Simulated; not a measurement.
The system is YbAl3.

```
CELL_PARAMETERS angstrom
4.29210 0.00000 0.00000
0.00000 4.29210 0.00000
0.00000 0.00000 4.29210
ATOMIC_POSITIONS crystal
Yb 0.00000 0.00000 0.00000
Al 0.50000 0.00000 0.50000
Al 0.50000 0.50000 0.00000
Al 0.00000 0.50000 0.50000
```

The cell comes from a database or a generator and needn't be the stable form of this composition.

| Item | Value |
| --- | --- |
| Program | unnamed code |
| Task | relaxation of cell and atoms |
| Functional | PBEsol |
| Dispersion | D3(BJ) |
| Potentials or basis | built-in PAW |
| Cutoff | 420 eV (not typed: the program's choice for these potentials) |
| k mesh | 6 × 6 × 6 |
| Occupations | fermi-dirac, width 0.05 eV |
| Spin | collinear spin, ferromagnetic start |
| Starting moments | [1.0, 0.0, 0.0, 0.0] μB |

At the start: volume 19.77 Å³/atom.

Question: Where does the relaxation end?

Answer: It ends after 7 steps and the volume is 17.49 Å³/atom (-11.5 %); space group Pm-3m (No. 221, to 0.05 Å); moment 0.00 μB per cell.

Step by step:
```csv
step,energy change (eV),largest force (eV/Å),volume (Å³)
1,0.0000,0.0000,79.07
2,-0.2360,0.0000,68.06
3,-0.2493,0.0000,70.41
4,-0.2501,0.0000,70.01
5,-0.2488,0.0000,70.01
6,-0.2488,0.0000,69.97
7,-0.2488,0.0000,69.97
```

Final structure:
```
Yb Al
1.0
     4.12067    0.00000    0.00000
     0.00000    4.12067    0.00000
     0.00000    0.00000    4.12067
Yb Al
1 3
Direct
  0.00000 0.00000 0.00000
  0.50000 0.00000 0.50000
  0.50000 0.50000 0.00000
  0.00000 0.50000 0.50000
```

Caveat: the plane-wave basis is chosen anew once the cell has moved, so the energies of steps on either side of that aren't comparable; without U or exact exchange the f levels are misplaced, which can close gaps and shift moments and volumes; pairwise dispersion overbinds metals, which lowers pressure and volume; the PAW data sets come from PBE, with cores solved anew for the run's functional, which leaves a small shift of forces and pressure; the starting moments weren't kept.

Time and hardware: the PBEsol+D3(BJ) cell relaxation behind this (4 atoms in its input) needed 24 s on 2 threads of Arm Neoverse V1, with a peak memory of 0.38 GiB. Command: `dft run input.yaml --threads 2 --pin off --max-ram 5632MiB --backend cpu --events-out ev --progress --plain --runs-dir out`. The host was shared, so the time is rough. The program was a development build.
